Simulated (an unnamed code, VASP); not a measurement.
TiS: VASP beside the unnamed code

Contents of INCAR:

```
SYSTEM = TiS
PREC     = Accurate       ! precision mode
ENCUT    = 520            ! plane-wave cutoff, eV
EDIFF    = 1E-7           ! SCF threshold, eV
ISMEAR   = -1             ! smearing method
SIGMA    = 0.05           ! smearing width, eV
LREAL    = .False.        ! projectors in reciprocal space
LASPH    = .True.         ! aspherical terms in the spheres
NELM     = 100            ! most SCF steps
ALGO     = Normal         ! electronic algorithm
ISIF     = 2              ! what is computed and relaxed
LWAVE    = .False.        ! write WAVECAR
LCHARG   = .True.         ! write CHGCAR
GGA      = PE             ! functional
LELF     = .True.         ! ELF
LVHAR    = .True.       
NBANDS   = 16             ! bands
```

KPOINTS

```
regular mesh
0
Gamma
  9 9 8
  0 0 0
```

File POSCAR:

```
TiS
1.0
    3.2671707815      0.0000000000      0.0000000000
   -1.6335853908      2.8294528953      0.0000000000
    0.0000000000      0.0000000000      3.2170621100
Ti S
1 1
Direct
    0.6646890000      0.3222850000     -0.0002640000
   -0.0030870000     -0.0075120000      0.4919900000
```

File input.yaml:

```yaml
crystal:
  lattice:
    - [3.2671707815, 0.0, 0.0]
    - [-1.6335853908, 2.8294528953, 0.0]
    - [0.0, 0.0, 3.21706211]
  atoms:
    - { symbol: Ti, position: [0.664689, 0.322285, -0.000264] }
    - { symbol: S, position: [-0.003087, -0.007512, 0.49199] }
hamiltonian:
  xc: pbe
  pseudopotentials: { kind: paw }
kpoints:
  mp_grid: { grid: [9, 9, 8] }
scf:
  occupations: { method: fermi_dirac, width: 0.05 }
output:
  forces: true
  stress: true
  eigenvalues: true
  write_density: true
  write_potential: true
  elf: true
  volumetric_format: npy
```

Change from the starting cell: atoms moved at random, drawn with an rms of 0.05 Å.

Alike in both runs: task single point; functional PBE; k mesh 9 × 9 × 8; occupations fermi-dirac, width 0.05 eV; no spin polarisation.

|  | VASP | unnamed code |
| --- | --- | --- |
| version | VASP 6.6.1 | unnamed code |
| potentials or method | VASP PAW PBE potentials, release 64 (Ti_sv, S) | unnamed-code PAW |
| plane-wave cutoff (eV) | 520 | 420 |
| valence electrons in the cell | 18 | 18 |

```tsv
	VASP	unnamed code	unnamed code less VASP
gap on the k mesh at the Fermi level (eV)	none	none	-
pressure (GPa)	0.3	0.3	-0.05
largest component of the traceless stress (GPa)	0.27	0.30	+0.022
rms of the force components (eV/Å)	0.129	0.128	-0.0014
```

Atom by atom the forces differ by 0.002 eV/Å (rms over components). A gap of «none» marks a metal or a gap that the smearing closes. The functional is the same, so the differences come from potentials, cutoffs and numerics.

Time and hardware:

|  | VASP | unnamed code |
| --- | --- | --- |
| wall time | not given | 10 s |
| run on | 1 core | 1 thread |
| processor | Intel Xeon Platinum 8488C (Sapphire Rapids) | Intel Xeon at 2.3 GHz |
| launch command | `mpirun -np 1 vasp_std > vasp.out` | `dft run input.yaml --threads 1 --pin off --max-ram 3584MiB --backend cpu --events-out ev --progress --plain --runs-dir out` |

Each run was timed once on a shared host, so it is rough. A run may also have computed things that aren't shown. The unnamed code was a development build.
